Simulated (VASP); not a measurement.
# AlPt3: single point with PBE

The system is AlPt3.

```
CELL_PARAMETERS angstrom
3.88993 0.00000 0.00000
0.00000 3.88993 0.00000
0.00000 0.00000 3.88993
ATOMIC_POSITIONS crystal
Pt 0.49540 0.98799 0.50235
Pt 0.49932 0.50867 0.00152
Pt 0.00653 0.49793 0.50912
Al 0.00803 0.99534 0.99411
```

The cell comes from a database or a generator and needn't be the stable form of this composition.

The cell isn't the ideal one: atoms moved at random, drawn with an rms of 0.05 Å.

```yaml
Program: VASP 6.6.1
Task: single point
Functional: PBE
Potentials_or_basis: VASP PAW PBE potentials, release 64 (Pt, Al)
Cutoff: 520 eV
k_mesh: 7 × 7 × 7
Occupations: fermi-dirac, width 0.05 eV
Spin: no spin polarisation
```

```yaml
Pressure: 5.7 GPa
Largest_force: 1.197 eV/Å
Band_gap_on_the_k_mesh: none (metal or under the smearing width)
```

Forces on the atoms (eV/Å):
```
Pt   0.487  1.082 -0.157
Pt   0.368 -0.784  0.331
Pt  -0.668 -0.466 -0.355
Al  -0.187  0.168  0.181
```

Stress tensor (GPa, compression positive):
```
5.56 0.12 0.02
0.12 5.76 0.03
0.02 0.03 5.90
```

Levels at points of the mesh, in eV from the Fermi level:
```csv
k point,band 15,band 16,band 17,band 18,band 19,band 20
"(0.00, 0.00, 0.00)",0.20,0.32,0.59,0.60,0.60,6.08
```

Run time: 2.8 min on 1 thread of Intel(R) Xeon(R) Platinum 8488C (Sapphire Rapids), on a shared host, peak memory 0.32 GiB.

The run has no spin-orbit coupling, so splittings on Pt are missing.
